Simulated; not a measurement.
The system is ZnF2.

```xyz
6
Lattice="4.7048 0.0000 0.0000 0.0000 4.7048 0.0000 0.0000 0.0000 3.1338" Properties=species:S:1:pos:R:3 pbc="T T T"
Zn    2.3524    2.3524    1.5669
Zn    0.0000    0.0000    0.0000
F     3.7751    0.9297    1.5669
F     3.2821    3.2821    0.0000
F     0.9297    3.7751    1.5669
F     1.4227    1.4227    0.0000
```

| Quantity | Value |
| --- | --- |
| Program | unnamed code |
| Task | relaxation of cell and atoms |
| Functional | PBE |
| Potentials or basis | built-in PAW |
| Cutoff | 420 eV (not typed: the program's choice for these potentials) |
| k mesh | 6 × 6 × 9 |
| Occupations | fermi-dirac, width 0.05 eV |
| Spin | no spin polarisation |

At the start: volume 11.56 Å³/atom.

Problem. Where does the relaxation end?

Solution. It ends after 10 steps and the volume is 12.19 Å³/atom (+5.5 %); space group P4_2/mnm (No. 136, to 0.05 Å).

Step by step:
```
step  energy change (eV)  largest force (eV/Å)  volume (Å³)
   1              0.0000                0.0189        69.37
   2             -0.0365                0.0353        71.06
   3             -0.0426                0.0345        72.58
   4             -0.0426                0.0006        72.68
   5             -0.0425                0.0013        72.73
   6             -0.0424                0.0001        72.74
   7             -0.0655                0.0011        72.74
   8             -0.0645                0.0013        73.08
   9             -0.0641                0.0000        73.16
  10             -0.0662                0.0001        73.16
```

Final structure:
```yaml
crystal:
  lattice:
    - [4.79996, 0.00000, 0.00000]
    - [0.00000, 4.79996, 0.00000]
    - [0.00000, 0.00000, 3.17557]
  atoms:
    - { symbol: Zn, position: [0.50000, 0.50000, 0.50000] }
    - { symbol: Zn, position: [0.00000, 0.00000, 0.00000] }
    - { symbol: F, position: [0.80438, 0.19562, 0.50000] }
    - { symbol: F, position: [0.69562, 0.69562, 0.00000] }
    - { symbol: F, position: [0.19562, 0.80438, 0.50000] }
    - { symbol: F, position: [0.30438, 0.30438, 0.00000] }
```

Caveat: the plane-wave basis is chosen anew once the cell has moved, so the energies of steps on either side of that aren't comparable; the pressure holds a Pulay correction of +0.8 GPa for the finite cutoff.

Run time: the PBE cell relaxation behind this (6 atoms in its input) took 27 s of wall time on 2 threads of Arm Neoverse V2, with a peak memory of 0.4 GiB. The command was `dft run input.yaml --threads 2 --pin off --max-ram 5632MiB --backend cpu --events-out ev --progress --plain --runs-dir out`. The host was shared, so the time is rough. The program was a development build.
